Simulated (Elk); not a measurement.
The system is PbF2 (Fluorocronite).

```
Pb F
1.0
     0.00000    2.96366    2.96366
     2.96366    0.00000    2.96366
     2.96366    2.96366    0.00000
Pb F
1 2
Direct
  0.00000 0.00000 0.00000
  0.75000 0.75000 0.75000
  0.25000 0.25000 0.25000
```

Base run:

```yaml
Program: Elk 11.2.3 (patched build)
Functional: PBEsol
Potentials_or_basis: APW+lo
rgkmax: 8
k_mesh: 8 × 8 × 8
Occupations: fermi-dirac, width 0.05 eV
Spin: no spin polarisation
```

Its results: band gap on the k mesh 4.31 eV, indirect (least direct gap 4.46 eV).

Q: The run is repeated on the same cell with these changes: functional from PBEsol to LDA. What comes out?

A: Band gap on the k mesh 4.26 eV, indirect (least direct gap 4.42 eV).

Caveats: spin-orbit coupling is left out, which as a rule narrows the gap of such compounds by several tenths of an eV; some core charge leaks from the spheres.

Wall time of the runs with 3 atoms in the input: LDA band structure, 9.2 s; PBEsol band structure, 9.8 s. They ran on 8 threads of AMD EPYC 7R13 (Zen 3). Launch command: `OMP_NUM_THREADS=8 elk`. This isn't a like-for-like benchmark. The hosts were shared, so the times are rough.
